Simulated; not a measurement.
**Rb₂CoF₆, settings compared**

Launch command:

```bash
dft run input.yaml --threads 1 --pin off --max-ram 2560MiB --backend cpu --events-out ev --progress --plain --runs-dir out
```

The input file (plane waves):

```yaml
crystal:
  lattice:
    - [0.0, 4.213862, 4.213862]
    - [4.213862, 0.0, 4.213862]
    - [4.213862, 4.213862, 0.0]
  atoms:
    - { symbol: F, position: [0.805, 0.195, 0.195] }
    - { symbol: F, position: [0.195, 0.805, 0.195] }
    - { symbol: F, position: [0.195, 0.805, 0.805] }
    - { symbol: F, position: [0.805, 0.195, 0.805] }
    - { symbol: F, position: [0.195, 0.195, 0.805] }
    - { symbol: F, position: [0.805, 0.805, 0.195] }
    - { symbol: Rb, position: [0.25, 0.25, 0.25] }
    - { symbol: Rb, position: [0.75, 0.75, 0.75] }
    - { symbol: Co, position: [0.0, 0.0, 0.0] }
  symmetry: { tolerance: 0.0003 }
kpoints:
  mp_grid: { grid: [4, 4, 4], shift: [0, 0, 0] }
magnetization:
  spin_polarized: false
scf:
  occupations: { method: fermi_dirac }
hamiltonian:
  pseudopotentials: { kind: paw }
  xc: pbe
basis:
  ecutwfc: 420
output:
  forces: true
  stress: true
  eigenvalues: true
```

Origin of the cell: a database entry, scaled a little.

The smearing width isn't typed, so it takes its default of 0.1 eV.

Output of this run (shortened):

```
SCF iter   1: F=—  HF=-16512.723349 eV  Δρ=1.65e-3  dr2=1.83e-3  defer=6
SCF iter   2: F=—  HF=-16512.723571 eV  Δρ=6.61e-4  dr2=4.49e-4  defer=6
SCF iter   3: F=—  HF=-16512.723602 eV  Δρ=6.08e-4  dr2=4.41e-4  defer=2
SCF iter   4: F=—  HF=-16512.723592 eV  Δρ=5.36e-4  dr2=3.55e-4  defer=2
SCF iter   5: F=—  HF=-16512.723555 eV  Δρ=1.63e-4  dr2=1.77e-5  defer=2
SCF iter   6: F=—  HF=-16512.723771 eV  Δρ=4.30e-5  dr2=1.38e-6  defer=2
SCF iter   7: F=-16512.723771 eV  HF=-16512.723771 eV  Δρ=9.04e-6  dr2=5.50e-8
SCF 1 converged in 7 iterations: F = -16512.723771 eV  dr2 = 5.50e-8
SCF converged after 7 iterations
Free energy (F): -16512.723771 eV
Harris-Foulkes:  -16512.723771 eV  (|F-HF|=1.87e-8)
Internal energy: -16512.458783 eV  (E = F + TS)
E sigma→0 (E₀):  -16512.591277 eV
Entropy (-TS):   -0.264988 eV (-29.443 meV/atom)
Fermi energy:    3.557558 eV
--- Per-component energies (eV) ---
  E_band       = -906.409303
  E_kinetic    = 2093.350700
  E_local      = -12244.610866  (includes V_loc(G=0)·N_el)
  E_nonlocal   = 1238.040000
  E_hartree    = 5025.475598
  E_xc         = -904.003372
  E_vxc        = -1099.570581  (∫ρ·V_xc dr)
  E_paw        = -7947.601434  (= ΣΔE_a)
  E_vpaw       = -944.571076  (= ΣTr[D̂ρ^β])
  E_aug_tail   = 0.012283  (compensation charges beyond the density's cutoff)
  E_ewald      = -3773.121692
  E_smearing   = -0.264988  (= −TS)
  Σ components = -16512.723771   (vs F -16512.723771, Δ=0.00e0)
--- Forces (eV/Å), atoms counted from 1 ---
  atom   1  F      5.754343     0.000000    -0.000000
  atom   2  F      0.000000     5.754343    -0.000000
  atom   3  F     -5.754343    -0.000000     0.000000
  atom   4  F      0.000000    -5.754343    -0.000000
  atom   5  F      0.000000    -0.000000     5.754343
  atom   6  F      0.000000     0.000000    -5.754343
  atom   7  Rb    -0.000000    -0.000000    -0.000000
  atom   8  Rb     0.000000     0.000000    -0.000000
  atom   9  Co     0.000000    -0.000000     0.000000
  max |Σ_I F_I| component: 8.99e-16 eV/Å
--- Stress (GPa, compression-positive) ---
       21.011976      -0.000000      -0.000000
       -0.000000      21.011976       0.000000
       -0.000000       0.000000      21.011976
  P = ⅓ Tr σ = 21.0120 GPa (210.120 kbar)
```

The same input was run again with these changes:

1. `scf.initial_density.chi_scale` default → 0.1; `basis.xc_grid` default → 4; `scf.mixing.preconditioner` default → resta
2. `basis.ecutrho_ratio` default → 4; `scf.occupations.method` fermi_dirac → tetrahedron_uncorrected
3. `hamiltonian.pseudopotentials` { kind: paw } → { kind: nc }; `hamiltonian.hubbard` default → { sites: [{ species: Co, l: d, u_eff: 8.0 }], double_counting: amf }; `scf.mixing.preconditioner` default → local_kerker
4. `crystal.atoms[0].symbol` F → Fx; `scf.max_iter` default → 100

```json
{"run": "base", "end": "converged", "SCF iterations": "7", "P (GPa)": "21.01", "max force component (eV/Å)": "5.754", "gap on mesh (eV)": "–", "moment (μB)": "–", "ΔE(σ→0) (meV/atom)": "0"}
{"run": "1", "end": "converged", "SCF iterations": "12", "P (GPa)": "21.01", "max force component (eV/Å)": "5.754", "gap on mesh (eV)": "–", "moment (μB)": "–", "ΔE(σ→0) (meV/atom)": "-0.01"}
{"run": "2", "end": "converged", "SCF iterations": "9", "P (GPa)": "20.96", "max force component (eV/Å)": "5.753", "gap on mesh (eV)": "–", "moment (μB)": "–", "ΔE(σ→0) (meV/atom)": "11.58"}
{"run": "3", "end": "converged", "SCF iterations": "10", "P (GPa)": "16.97", "max force component (eV/Å)": "4.377", "gap on mesh (eV)": "–", "moment (μB)": "–", "ΔE(σ→0) (meV/atom)": "–"}
{"run": "4", "end": "input refused", "SCF iterations": "0", "P (GPa)": "–", "max force component (eV/Å)": "–", "gap on mesh (eV)": "–", "moment (μB)": "–", "ΔE(σ→0) (meV/atom)": "–"}
```

Energies are compared only where functional, datasets, charge and starting cell are the same.

Caveats of the base run: no spin polarisation, so a magnetic state may lie lower; the database entry stands far from equilibrium and may be faulty; the k mesh is coarse if the cell is a metal.

Run 3: the cutoff lies below the datasets' advice.

The base run took 2.4 s of wall time on 1 CPU thread(s) of a shared host, from the program's own first density.
